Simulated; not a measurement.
# Could TaN exist in this structure?

Plane-wave DFT with scalar-relativistic PAW potentials. The crystal relaxes under PBE to P6_3mc with a = 3.152 Å, c = 6.105 Å, 13.13 Å³/atom. No spin polarisation.

```yaml
crystal:
  lattice:
    - [3.15189, 0.00000, 0.00000]
    - [-1.57595, 2.72962, 0.00000]
    - [0.00000, 0.00000, 6.10500]
  atoms:
    - { symbol: Ta, position: [0.33333, 0.66667, 0.03055] }
    - { symbol: Ta, position: [0.66667, 0.33333, 0.53055] }
    - { symbol: N, position: [0.33333, 0.66667, 0.35445] }
    - { symbol: N, position: [0.66667, 0.33333, 0.85445] }
```

Problem. Test it against the elements, against displacements at the zone centre and against strain.

Solution.
- Energy over the elements: -0.755 eV/atom (PBE, standard states in the same functional, gases uncorrected)
- Optical modes at Γ: all 9 real, 85 to 637 cm⁻¹ (PBE, no gap at this level, so no LO-TO term)
- Least eigenvalue of the elastic tensor: 53 GPa (PBE, smearing 0.15 eV on a cell relaxed with it; where the run has no gap this value hangs on mesh and smearing)

It passes all three tests. So it is a local minimum against everything tried and bound against the elements. Modes at other wave vectors, other structures and decomposition into other compounds weren't tested here.

Spin-orbit coupling is left out, which matters for the bands of heavy elements.

This wurtzite form isn't the usual stable structure of the compound.

Time and hardware: 4 of the runs behind this took 4 s to 12 min of wall time each, on 1 to 2 threads of Arm Neoverse V1 or Intel Xeon Platinum 8375C (Ice Lake), where recorded. Among them: PBE cell relaxation (4 atoms), 42 s on 2 threads; PBE phonon run, 12 min on one thread. The times give a sense of scale, and aren't a controlled comparison. Some hosts were shared with other jobs. The program was a development build.
